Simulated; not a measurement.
# What is wrong with this input? (P)

Someone meant to compute P with PBE, plane waves and PAW and wrote this input.

```yaml
crystal:
  lattice:
    - [2.4246941115, 0.0, 0.0]
    - [0.0, 2.4385351442, 0.0]
    - [-0.0203144631, 0.0, 4.8524328982]
  atoms:
    - { symbol: P, position: [0.99999997, 0.0, 0.25057464] }
    - { symbol: P, position: [3.0e-08, 0.0, 0.74942536] }
basis:
  ecutwfc: 420
kpoints:
  mp_grid: { grid: [18, 18, 10] }
hamiltonian:
  xc: pbe
scf:
  occupations: { method: gaussian, width: 0.1 }
output:
  forces: true
  stress: true
  eigenvalues: true
magnetization:
  spin_orbit: true
```

Command:

```bash
dft run input.yaml --threads 2 --pin off --max-ram 2560MiB --backend cpu --events-out ev --progress --plain --runs-dir out
```

Output, shortened:

```text
Error: inconsistent input (magnetization.spin_orbit, magnetization.noncollinear): true requires noncollinear: true — spin–orbit coupling acts on 2-spinor wavefunctions; set both flags
```

Problem. What is wrong, and how is it cured?

Solution. The fault is spin-orbit coupling without non-collinear spin. The coupling acts on two-component spinors. The cure is the spin-orbit key removed, as no coupling was intended (to keep it, non-collinear spin must be switched on).

Mended input, as a difference:

```diff
-magnetization:
-  spin_orbit: true
```

Result of the mended run: a pressure of 2.57 GPa, a largest force of 0.005 eV/Å.

The mended run took 18 s on 2 threads of Arm Neoverse N1, with other jobs on the host, peak memory 0.49 GiB.

This simple cubic form isn't the element's structure at ambient conditions.